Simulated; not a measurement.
## CaF3: the effect of functional

CaF3:

```
CELL_PARAMETERS angstrom
-1.89941 1.89941 3.22268
1.89941 -1.89941 3.22268
1.89941 1.89941 -3.22268
ATOMIC_POSITIONS crystal
Ca 0.00000 0.00000 0.00000
F 0.50000 0.50000 0.00000
F 0.25000 0.75000 0.50000
F 0.75000 0.25000 0.50000
```

The cell comes from a database or a generator and needn't be the stable form of this composition.

Alike in all runs:

| Property | Result |
| --- | --- |
| Program | unnamed code |
| Potentials or basis | built-in PAW |
| k mesh | 6 × 6 × 6 |
| Occupations | fermi-dirac, width 0.05 eV |
| Spin | no spin polarisation |

| functional | cutoff | pressure (GPa) |
| --- | --- | --- |
| LDA | 420 eV (not typed: the program's choice for these potentials) | ? |
| PBEsol | 420 eV (not typed: the program's choice for these potentials) | -3.6 |
| r2SCAN | 500 eV (not typed: the program's choice for these potentials) | -3.1 |
| HSE06 | 420 eV (not typed: the program's choice for these potentials) | -1.3 |
| PBE0 | 420 eV (not typed: the program's choice for these potentials) | -1.7 |
| r2SCAN0 | 500 eV (not typed: the program's choice for these potentials) | -4.6 |

Q: What does the run with functional LDA give?

A: Pressure -9.0 GPa.

Caveats: all runs use coarse meshes; an odd number of electrons without spin polarisation forces a metal; a magnetic or distorted state may lie lower; the PAW data sets come from PBE, with cores solved anew for the run's functional, which leaves a small shift of forces and pressure; the thresholds are loose for stress (some runs).

Wall time of the runs with 4 atoms in the input: PBEsol band structure, 1.6 s; LDA band structure, 2 s; r2SCAN band structure, 2.9 s; PBE0 single point, 27 s; r2SCAN0 single point, 42 s; HSE06 band structure, 2.7 min. They ran on 2 threads of Intel Xeon 6975P-C (Granite Rapids). This isn't a like-for-like benchmark. The hosts were shared with other jobs. The program was a development build.
